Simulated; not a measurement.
Density of states of BaGe₂ (I4_1/amd, a = 4.718 Å, b = 4.718 Å, c = 14.610 Å, α = 90.00°, β = 90.00°, γ = 90.00°), in states per eV and primitive cell, averaged over bins of 0.3 eV. All numbers below come from DFT PBEsol, scalar-relativistic, plane waves, PAW.

Cutoff 420 eV; k points 10×10×10 on the computed 6-atom cell (Γ-centred); Gaussian smearing, width 0.10 eV; no spin polarisation.

The cell is relaxed at this level. The states (both spins) are summed by tetrahedra on a 15×15×15 mesh at the self-consistent density. Energies are bin centres; the table starts no lower than −8 eV and ends at 6 eV, or lower where the solved bands end.

It is a metal at this level.

```tsv
E − E_F (eV)	total	Ge 4p	Ge 4s	Ba 6s	Ba 5p
-7.90	1.73	0.49	1.13	0.03	0.06
-7.60	1.98	0.60	1.28	0.03	0.06
-7.30	1.36	0.43	0.87	0.01	0.03
-7.00	0.73	0.24	0.47	0.01	0.01
-6.70	0.78	0.26	0.49	0.00	0.02
-6.40	0.81	0.28	0.49	0.00	0.02
-6.10	0.89	0.33	0.53	0.01	0.02
-5.80	1.14	0.43	0.66	0.01	0.02
-5.50	1.83	0.71	1.03	0.03	0.02
-5.20	0.78	0.31	0.44	0.01	0.01
-4.90	0.45	0.17	0.26	0.01	0.01
-4.60	0.28	0.10	0.17	0.00	0.00
-4.30	0.17	0.06	0.11	0.00	0.00
-4.00	0.10	0.03	0.06	0.00	0.00
-3.70	0.04	0.01	0.03	0.00	0.00
-3.40	1.53	1.35	0.04	0.06	0.03
-3.10	4.50	4.02	0.11	0.13	0.12
-2.80	5.05	4.59	0.08	0.12	0.12
-2.50	1.84	1.62	0.08	0.06	0.04
-2.20	2.10	1.62	0.18	0.16	0.05
-1.90	2.95	2.32	0.18	0.24	0.07
-1.60	1.70	1.40	0.08	0.10	0.05
-1.30	4.07	3.32	0.25	0.10	0.11
-1.00	6.78	5.56	0.40	0.08	0.22
-0.70	4.91	3.85	0.33	0.03	0.10
-0.40	2.75	2.02	0.22	0.03	0.02
-0.10	2.27	1.60	0.23	0.02	0.01
0.20	1.99	1.39	0.24	0.02	0.01
0.50	2.04	1.36	0.30	0.02	0.01
0.80	2.30	1.36	0.31	0.03	0.01
1.10	2.42	1.22	0.30	0.04	0.01
1.40	2.04	1.06	0.25	0.05	0.01
1.70	3.10	1.59	0.40	0.11	0.02
2.00	3.16	1.41	0.35	0.16	0.02
2.30	4.09	1.57	0.38	0.29	0.02
2.60	3.64	1.26	0.25	0.26	0.01
2.90	3.81	1.16	0.23	0.28	0.01
3.20	4.81	1.17	0.28	0.40	0.01
3.50	5.71	1.32	0.31	0.45	0.01
3.80	6.21	1.37	0.30	0.43	0.01
4.10	5.52	1.09	0.19	0.42	0.01
4.40	5.66	1.00	0.19	0.46	0.01
4.70	6.41	0.96	0.17	0.42	0.01
5.00	6.40	1.00	0.17	0.39	0.01
```

The columns after the total are the main Löwdin projections on the occupied valence shells of the potentials; 1 other is left out. The rest of the total lies in those, in shells that are empty in the free atom, which aren't projected, and between the atoms.

Spin-orbit coupling is left out, which matters for the bands of heavy elements.

Cost: 1 run of about 4 core-minutes, on Arm Neoverse V2 (shared hosts).